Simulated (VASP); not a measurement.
Set up this calculation in VASP 6.6.1, as the native input.

```
Task                   : single point
Functional             : PBE
Potentials or basis    : VASP PAW PBE potentials, release 64 (Ga_d, P)
Cutoff                 : 520 eV
k mesh                 : 9 × 9 × 4
Occupations            : gaussian, width 0.05 eV
Spin                   : no spin polarisation
Dipole correction      : no
Further INCAR settings : ALGO = Fast; EDIFF = 1e-06; NBANDS = 26
```

The structure of GaP lies in POSCAR:

```
GaP
1.0
    3.8811120725      0.0000000000      0.0000000000
   -1.9405560363      3.3611416497      0.0000000000
    0.0000000000      0.0000000000      7.1129691574
Ga P
2 2
Direct
    0.6666666667      0.3333333333      0.4999502976
    0.3333333333      0.6666666667      0.9999502976
    0.6666666667      0.3333333333      0.8740497024
    0.3333333333      0.6666666667      0.3740497024
```

Measurements of this composition are mostly on another form, of space group No. 216.

The cell isn't the ideal one: strain +0.1125 x Voigt [0, 0, 1, 0, 0, 0], atoms carried along.

One way to write it, as run:

INCAR

```
PREC     = Accurate       # precision mode
ENCUT    = 520            # plane-wave cutoff, eV
EDIFF    = 1E-6           # SCF threshold, eV
ISMEAR   = 0              # smearing method
SIGMA    = 0.05           # smearing width, eV
LREAL    = F              # projectors in reciprocal space
LASPH    = T              # aspherical terms in the spheres
NELM     = 100            # most SCF steps
ALGO     = Fast           # electronic algorithm
ISIF     = 2              # what is computed and relaxed
LWAVE    = F              # write WAVECAR
LCHARG   = T              # write CHGCAR
GGA      = PE             # functional
LELF     = T              # ELF
LVHAR    = T            
NBANDS   = 26             # bands
```

KPOINTS

```
Automatic mesh
0
Gamma
  9 9 4
```

Potentials or basis: VASP PAW PBE potentials, release 64 (Ga_d, P).

Run with:

```bash
$ cat potpaw_PBE.64/Ga_d/POTCAR potpaw_PBE.64/P/POTCAR > POTCAR
$ mpirun -np 1 vasp_std > vasp.out
```

Results of the run:

```
Pressure               : -5.3 GPa
Largest force          : 0.071 eV/Å
Band gap on the k mesh : 0.38 eV, direct
```

Run time: 110 s on 1 thread of Intel(R) Xeon(R) Platinum 8259CL CPU @ 2.50GHz (Skylake/Cascade Lake) (shared host), peak memory 0.24 GiB.
